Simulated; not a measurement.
CH3 on a (101) slab of TiO₂ (I4_1/amd (No. 141)), 8 planes, outer planes O (top) and O (bottom), 1 a cell of 39.0 Å², relaxed and still whole (its atoms last):

```xyz
28
Lattice="7.5747 0.0000 0.0000 -1.8937 5.1467 0.0000 0.0000 0.0000 24.2407" Properties=species:S:1:pos:R:3 pbc="T T T"
O     0.0000    3.2456    8.0000
O     3.7874    3.2456    8.0000
Ti    0.0000    1.3935    8.7329
Ti    3.7874    1.3935    8.7329
O     1.8937    1.0207    8.8804
O     5.6811    1.0207    8.8804
O     1.8937    4.6881    9.4658
O     5.6811    4.6881    9.4658
Ti    0.0000    4.3153    9.6133
Ti    3.7874    4.3153    9.6133
O     0.0000    2.4632   10.3462
O     3.7874    2.4632   10.3462
O    -0.0084    4.6825   11.5454
O     3.8277    4.6481   11.5842
Ti    0.0179    2.8122   12.3491
Ti    3.7472    2.7220   12.2512
O     1.8922    2.4709   12.4821
O     5.6726    2.4220   12.4863
O     3.7807    1.0039   13.2589
O    -0.0027    0.9909   13.2665
Ti    1.8783    0.4272   13.0963
Ti    5.7031    0.5503   13.0269
O    -0.0047    3.9893   13.9182
O     3.7249    4.0404   14.0278
C     3.1381    3.6204   15.2503
H     3.5089    2.6176   15.5099
H     3.4167    4.3118   16.0590
H     2.0422    3.5923   15.1535
```

All numbers below come from DFT PBE+D3(BJ), scalar-relativistic, plane waves, PAW. Cutoff 420 eV; k points 2×3×1 on the computed 28-atom cell (Γ-centred); Gaussian smearing, width 0.05 eV; collinear spin. A dipole correction removes the field between periodic images along c.

It binds with 1.40 eV a molecule against the clean slab and the free molecule (no zero-point or thermal terms); its shortest contact is C–O 1.42 Å. Take first-order desorption with no barrier to adsorption, no reaction on the face and an assumed prefactor of 10^13 s⁻¹.

**Question.** How long does a molecule stay at 573 K?

**Answer.** τ = ν⁻¹·exp(E/k_BT) with k_BT = 0.0494 eV: E/k_BT = 28.4, so τ ≈ 2×10^-1 s. It leaves within a purge of seconds.

**Question.** Where does its peak lie in a desorption experiment heated at 2 K/s?

**Answer.** The peak obeys E/(k_B·T_p²) = (ν/β)·exp(−E/k_BT_p). Solving gives T_p ≈ 508 K (E/k_BT_p = 32.0). An error of 0.1 eV in E moves it by about 36 K, and larger molecules have larger prefactors, which lowers it.

**Question.** Is this physisorption or chemisorption?

**Answer.** The tightest contact, C–O 1.42 Å, is 1.00 times the sum of covalent radii, and deformation and lateral interaction add up to +1.39 eV. This is chemisorption.

The molecule may also break up before it leaves, which wasn't tried.

Wall-clock times, where recorded: PBE+D3(BJ) single point (3 runs, 4 to 28 atoms), 2.4 to 5.4 s each on 8 threads; PBE+D3(BJ) cell relaxation (6 atoms), 28 s on 8 threads; PBE+D3(BJ) relaxation (4 runs, 4 to 28 atoms), 63 s to 5.3 min each on 1 to 8 threads. They ran on Intel Xeon 6975P-C (Granite Rapids) or Intel Xeon Platinum 8259CL (Skylake/Cascade Lake), where recorded. Launch command of the longest: `dft run input.yaml --threads 8 --pin off --max-ram 20480MiB --backend cpu --events-out ev --progress --plain --runs-dir out`. This isn't a like-for-like benchmark. Some hosts were shared with other jobs. The program was a development build.
